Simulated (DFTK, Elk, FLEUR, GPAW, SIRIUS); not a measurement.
## Fitting the PBEsol energy curve of W

```
W
1.0
    -1.58234    1.58234    1.58234
     1.58234   -1.58234    1.58234
     1.58234    1.58234   -1.58234
W
1
Direct
  0.00000 0.00000 0.00000
```

The cell was scaled at fixed shape and fractions and run with SIRIUS, PseudoDojo 0.4.1 PBEsol standard (scalar relativistic), cutoff 1030 eV; PBEsol, k mesh 12 × 12 × 12 on the cell of 1 atom, fermi-dirac occupations of 0.05 eV, no spin polarisation, no spin-orbit coupling. Energies are those that the program minimises, any entropy of the smearing included. For a metal such a mesh isn't converged to the digits shown.

```tsv
V (Å³/atom)	energy over the lowest row (meV/atom)
14.8967	44.07
15.2137	15.10
15.5306	0.86
15.8476	0.00
16.1646	?
16.4815	33.58
16.7985	65.88
```

Problem. Fit the third-order Birch-Murnaghan form, give V0, B0 and B′, and predict the energy left open.

Solution. With y = (V0/V)^(2/3), E = E0 + (9 V0 B0/16) [(y - 1)³ B′ + (y - 1)² (6 - 4y)]. Least squares through the rows shown give V0 = 15.7093 Å³/atom, E0 = -1.18 meV, B0 = 316.9 GPa (1 eV/Å³ = 160.218 GPa) and B′ = 3.81, with a largest miss of 0.01 meV. At V = 16.1646 the form with these constants gives 11.29 meV; the run gave 11.28 meV an atom. Other set-ups at this level, from all their volumes (Å³/atom, GPa): DFTK, PseudoDojo SR PBEsol 0.4.1 standard (PBEsol): V0 15.709, B0 316.9; Elk, all-electron APW+lo, large basis: V0 15.699, B0 315.4; FLEUR, all-electron, FLAPW: V0 15.701, B0 315.5; GPAW, PAW data sets generated for this functional: V0 15.683, B0 317.9. Measured volume: 15.86 Å³/atom at 297.95 K (a printed reference work), so the fit lies -1.0 % from it. The runs are for a static lattice.

Wall-clock times: PBEsol equation of state in GPAW, 75 s on one thread. The times give a sense of scale. The hosts were shared, so the times are rough.
